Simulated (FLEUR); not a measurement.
Runs of FLEUR MaX-R8.1 (later development tree) on SiC (Moissanite 3C). It takes space group F-43m (No. 216, cubic). Conventional cell: a = 4.358 Å, b = 4.358 Å, c = 4.358 Å, α = 90.00°, β = 90.00°, γ = 90.00°. Around Si (site symmetry -43m) lie 4 C at 1.89 Å. C (site symmetry -43m) is surrounded by 4 Si at 1.89 Å. 

```tsv
task	level	k mesh	gmax	muffin-tin radii	max iterations	mixing factor	mixer	kmax	mesh quality	gap on the mesh (eV)	V0 of scaled cells (Å³/atom)	B0 (GPa)
equation of state	WC	10 × 10 × 10	17.7 1/bohr	Si 1.72, C 1.49 bohr	-	-	-	5.7 1/bohr	not flagged	-	10.33	221
equation of state	SCAN	10 × 10 × 10	17.7 1/bohr	Si 1.72, C 1.49 bohr	-	-	-	5.7 1/bohr	not flagged	-	(c)	226
equation of state	PBE	10 × 10 × 10	17.7 1/bohr	Si 1.72, C 1.49 bohr	-	-	-	5.7 1/bohr	not flagged	-	(b)	212
single point	PBE0	5 × 5 × 5	17.2 1/bohr	Si 1.77, C 1.53 bohr	30	0.05	Anderson	5.54 1/bohr	coarse	3.50	-	-
band structure	WC	10 × 10 × 10	17.2 1/bohr	Si 1.77, C 1.53 bohr	60	0.05	Anderson	5.54 1/bohr	not flagged	1.28	-	-
band structure	SCAN	10 × 10 × 10	17.2 1/bohr	Si 1.77, C 1.53 bohr	60	0.05	Anderson	5.54 1/bohr	not flagged	1.70	-	-
equation of state	LDA	10 × 10 × 10	17.7 1/bohr	Si 1.72, C 1.49 bohr	-	-	-	5.7 1/bohr	not flagged	-	(a)	230
single point	PBE	10 × 10 × 10	17.7 1/bohr	Si 1.72, C 1.49 bohr	60	0.05	Anderson	5.7 1/bohr	not flagged	1.36	-	-
band structure	r2SCAN	10 × 10 × 10	17.2 1/bohr	Si 1.77, C 1.53 bohr	60	0.05	Anderson	5.54 1/bohr	not flagged	1.73	-	-
band structure	LDA	10 × 10 × 10	17.2 1/bohr	Si 1.77, C 1.53 bohr	60	0.05	Anderson	5.54 1/bohr	not flagged	1.32	-	-
band structure	PBE	10 × 10 × 10	17.2 1/bohr	Si 1.77, C 1.53 bohr	60	0.05	Anderson	5.54 1/bohr	not flagged	1.36	-	-
equation of state	r2SCAN	10 × 10 × 10	17.7 1/bohr	Si 1.72, C 1.49 bohr	-	-	-	5.7 1/bohr	not flagged	-	10.34	226
```

Alike in all rows: potentials or basis all-electron, FLAPW; no spin polarisation; cell as given; smearing fermi-dirac 0.05 eV.

Fill in the values left out.

(a) 10.13; (b) 10.50; (c) 10.32.

Caveats: some runs use coarse meshes; the meta-GGA is that of a development version, with a GGA for the radial functions and cores and without core tails (some runs); core states are solved in the semilocal potential (some runs); an odd mesh through Γ misses points on the zone boundary, where band edges often lie (some runs).

Not every run made on this cell is shown here.

Wall times with 2 atoms in the input, where recorded: WC band structure, 55 s on one thread; LDA band structure, 76 s on one thread; PBE band structure, 82 s on one thread; r2SCAN band structure, 86 s on one thread; SCAN band structure, 1.7 min on one thread; PBE single point, 1.9 min on one thread; PBE0 single point, 9.9 min on 2 threads. They ran on various Arm Neoverse and Intel Xeon processors. Launch command of the longest: `inpgen -f crystal.txt -profile fastHighL; OMP_NUM_THREADS=2 fleur -warn_only`. This isn't a like-for-like benchmark. The hosts were shared, so the times are rough.
